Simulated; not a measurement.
## How SnSe stores the work of compression

The calculation used an electronic-structure code, DFT PBE, scalar-relativistic, plane waves, PAW. Run with 420 eV cutoff, 10×10×10 k-mesh, Gaussian smearing of 0.02 eV, no spin polarisation.

The relaxed crystal:

```xyz
2
Lattice="0.0000 3.0308 3.0308 3.0308 0.0000 3.0308 3.0308 3.0308 0.0000" Properties=species:S:1:pos:R:3 pbc="T T T"
Sn    0.0000    0.0000    0.0000
Se    3.0308    3.0308    3.0308
```

Cell and atoms were relaxed at each target pressure within the start's symmetry (Fm-3m), at zero temperature; other phases can be more stable under pressure. H = E + PV with P the target; E is the free energy at the smearing used, whose derivative the pressure is, per atom and counted from zero pressure. The mesh named is that at zero pressure; some other pressures ran on another.

```csv
P (GPa),V (Å³/atom),E − E0 (meV),H − H0 (meV)
0,27.840,0.0,0.0
2,26.804,6.2,340.8
5,25.547,33.1,830.3
10,23.966,105.8,1601.7
20,21.776,307.3,3025.6
40,19.158,782.8,5565.7
```

Q: Thermodynamics gives dH/dP = V along a relaxed path. Integrate V over P by the trapezoid rule and compare with the computed enthalpies.

A: With 1 eV/Å³ = 160.22 GPa, each step adds the mean volume times ΔP / 160.22:
```tsv
P (GPa)	∫V dP (meV)	H − H0 (meV)	difference (meV)
2	341.1	340.8	0.3
5	831.2	830.3	0.9
10	1603.8	1601.7	2.1
20	3031.3	3025.6	5.7
40	5586.2	5565.7	20.5
```

V(P) curves upward, so the trapezoid rule runs high; integrating a smooth curve through the same points puts that excess at about 22.7 meV at 40 GPa, against the 20.5 meV found. What is left comes from the shape of V(P) between points this far apart, and from the mesh, the smearing and the stress tolerance.

Q: At 40 GPa, how much of the enthalpy change is stored energy and how much is the PV term?

A: E rises by 783 meV/atom and PV is 40 × 19.158 / 160.22 = 4783 meV/atom, so PV makes 86 % of ΔH. So between rival structures at high pressure a small difference in volume can outweigh the difference in energy: 1 % of this volume is worth 47.8 meV/atom at this pressure.

Q: What bulk modulus do the lowest pressures give?

A: From the pressures that the runs reached, -2.01 GPa (29.131 Å³) and 1.98 GPa (26.804 Å³), B = −ΔP/Δln V = 3.99 / 0.0832 = 48 GPa, a mean over that range.

This rock-salt form isn't the usual stable structure of the compound.

Run times: 10 of the runs behind this (inputs of 2 atoms) took 7.9 to 18 s of wall time each (median 10 s), on one thread of Intel Xeon Platinum 8259CL (Skylake/Cascade Lake). Of these: PBE cell relaxation, 12 s. Launch command: `dft run input.yaml --threads 1 --pin off --max-ram 2560MiB --backend cpu --events-out ev --progress --plain --runs-dir out`. The hosts were shared, so the times are rough. The program was a development build.
